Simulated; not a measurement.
# Na3VH6O7: the cost of one run

Computed with an electronic-structure code (DFT, PBE, plane-wave PAW, default files, scalar-relativistic, as far as a step names no other, unless a step's input says otherwise).

2 further runs of the same task are left out: 1 that didn't finish, 1 set aside as unsound or not needed.

**1. The system as given**

The structure is trigonal, space group R3 (No. 146). The conventional cell has a = 8.562 Å, b = 8.562 Å, c = 7.819 Å, α = 90.00°, β = 90.00°, γ = 120.00°. Na (site symmetry 1) is surrounded by 5 O at 2.33 to 2.48 Å. Around V (site symmetry 3) lie 4 O at 1.71 to 1.74 Å. H (site symmetry 1) has 1 O at 1.00 Å as nearest neighbours. O (site symmetry 3) is surrounded by 1 V at 1.71 Å and 3 Na at 2.41 Å. O (site symmetry 1) has 2 H at 1.72 to 1.77 Å and 1 V at 1.74 Å and 1 Na at 2.33 Å as nearest neighbours. Around O (site symmetry 1) lie 2 H at 1.00 Å.

Structure file:

```
CELL_PARAMETERS angstrom
4.28122 2.47176 2.60649
-4.28122 2.47176 2.60649
0.00000 -4.94353 2.60649
ATOMIC_POSITIONS crystal
Na 0.61904 0.17746 0.42382
Na 0.42382 0.61904 0.17746
Na 0.17746 0.42382 0.61904
V 0.99770 0.99770 0.99770
H 0.88307 0.75226 0.51310
H 0.51310 0.88307 0.75226
H 0.75226 0.51310 0.88307
H 0.91859 0.61512 0.25618
H 0.25618 0.91859 0.61512
H 0.61512 0.25618 0.91859
O 0.21600 0.21600 0.21600
O 0.00409 0.04246 0.69833
O 0.69833 0.00409 0.04246
O 0.04246 0.69833 0.00409
O 0.83602 0.58519 0.39647
O 0.39647 0.83602 0.58519
O 0.58519 0.39647 0.83602
```

The earlier run gave: gap on the mesh 3.96 eV, largest force 0.005 eV/Å, pressure 0.6 GPa.

Like atoms gathered into sites:

| site | atoms | first shell | V_zz (10²¹ V/m²) | η | C_Q (MHz) |
| --- | --- | --- | --- | --- | --- |
| Na | 1, 2, 3 | 6 O at 2.33–2.72 Å | -0.79 | 0.22 | -1.99 (²³Na) |
| V | 4 | 4 O at 1.71–1.74 Å | -2.75 | 0.00 | 3.46 (⁵¹V) |
| H5 | 5, 6, 7 | 1 O at 1.00 Å; also 1 O at 1.72 Å | 2.75 | 0.12 | 0.190 (²H) |
| H8 | 8, 9, 10 | 1 O at 1.00 Å; also 1 O at 1.77 Å | 2.92 | 0.11 | 0.202 (²H) |
| O11 | 11 | 1 V at 1.71 Å; also 3 Na at 2.41 Å | 1.41 | 0.00 | -0.873 (¹⁷O) |
| O12 | 12, 13, 14 | 1 V at 1.74 Å; also 2 H at 1.72–1.77 Å, 2 Na at 2.33–2.72 Å | 1.34 | 0.99 | -0.831 (¹⁷O) |
| O15 | 15, 16, 17 | 2 H at 1.00 Å, angle 103°; also 3 Na at 2.43–2.48 Å | -12.04 | 0.81 | 7.45 (¹⁷O) |

Conventions: |V_zz| ≥ |V_yy| ≥ |V_xx|, η = (V_xx − V_yy)/V_zz, C_Q = eQV_zz/h. Q values from Pyykkö, Mol. Phys. 116, 1328 (2018).

**2. Settings changed: scf.mixing.preconditioner = local_kerker**

Input file input.yaml:

```yaml
crystal:
  lattice:
    - [4.2812197557, 2.4717633784, 2.6064914673]
    - [-4.2812197557, 2.4717633784, 2.6064914673]
    - [0.0, -4.9435267568, 2.6064914673]
  atoms:
    - { symbol: Na, position: [0.6190378014, 0.1774573712, 0.423823356] }
    - { symbol: Na, position: [0.423823356, 0.6190378014, 0.1774573712] }
    - { symbol: Na, position: [0.1774573712, 0.423823356, 0.6190378014] }
    - { symbol: V, position: [0.9976956137, 0.9976956137, 0.9976956137] }
    - { symbol: H, position: [0.8830744886, 0.7522645359, 0.5131010584] }
    - { symbol: H, position: [0.5131010584, 0.8830744886, 0.7522645359] }
    - { symbol: H, position: [0.7522645359, 0.5131010584, 0.8830744886] }
    - { symbol: H, position: [0.918587432, 0.61512269, 0.2561793059] }
    - { symbol: H, position: [0.2561793059, 0.918587432, 0.61512269] }
    - { symbol: H, position: [0.61512269, 0.2561793059, 0.918587432] }
    - { symbol: O, position: [0.2160044422, 0.2160044422, 0.2160044422] }
    - { symbol: O, position: [1.0040941525, 0.0424625933, 0.6983314375] }
    - { symbol: O, position: [0.6983314375, 1.0040941525, 0.0424625933] }
    - { symbol: O, position: [0.0424625933, 0.6983314375, 1.0040941525] }
    - { symbol: O, position: [0.8360230612, 0.5851935274, 0.3964671329] }
    - { symbol: O, position: [0.3964671329, 0.8360230612, 0.5851935274] }
    - { symbol: O, position: [0.5851935274, 0.3964671329, 0.8360230612] }
kpoints:
  mp_grid: { grid: [4, 4, 4] }
scf:
  occupations: { method: fermi_dirac, width: 0.02 }
  mixing: { preconditioner: local_kerker }
hamiltonian:
  xc: pbe
  pseudopotentials: { kind: paw }
output:
  forces: true
  stress: true
  populations: true
  efg:
    quadrupole_moments_barn: { Na: 0.104, V: -0.052, H: 0.00285783, O: -0.02558 }
    contact_densities: true
```

Launch:

```
$ dft run input.yaml --threads 1 --pin off --max-ram 3072MiB --backend cpu --events-out ev --progress --plain --runs-dir out
```

What time and memory should one allow on 1 thread of an Arm CPU, shared host?

About 23 s, with a peak of 0.45 GiB.
